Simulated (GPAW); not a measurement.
## VClO: equation of state with PBEsol

Crystal: VClO.

```
V Cl O
1.0
     3.30000    0.00000    0.00000
     0.00000    3.78000    0.00000
     0.00000    0.00000    7.91000
V Cl O
2 2 2
Direct
  0.50000 0.00000 0.88520
  0.00000 0.50000 0.11480
  0.00000 0.00000 0.67210
  0.50000 0.50000 0.32790
  0.00000 0.00000 0.04580
  0.50000 0.50000 0.95420
```

- Program: GPAW 26.7.0
- Task: equation of state
- Functional: PBEsol
- Potentials or basis: PAW data sets generated in the run's folder for this functional
- Cutoff: 800 eV
- Basis: pw
- k mesh: 8 × 7 × 4
- Occupations: fermi-dirac, width 0.05 eV
- Spin: collinear spin, ferromagnetic start
- Starting moments: [2.0, 2.0, 0.0, 0.0, 0.0, 0.0] μB

```
Equilibrium volume                        : 16.22 Å³/atom
Bulk modulus at fixed shape and positions : 117 GPa
Pressure derivative of the bulk modulus   : 4.3
```

Energy against volume, from the lowest point:
```
volume (Å³/atom)  energy (meV/atom)
          15.458              13.96
          15.787               4.17
          16.116               0.00
          16.445               0.90
          16.774               6.33
          17.103              15.84
          17.432              29.02
```

It took 12 min on 4 MPI ranks on Intel(R) Xeon(R) 6975P-C (Granite Rapids), on a shared host, peak memory 0.85 GiB a rank.

Caveat: the cell was scaled at fixed shape and fractional positions, which overstates the stiffness of a crystal with free parameters, most of all of layers and chains.
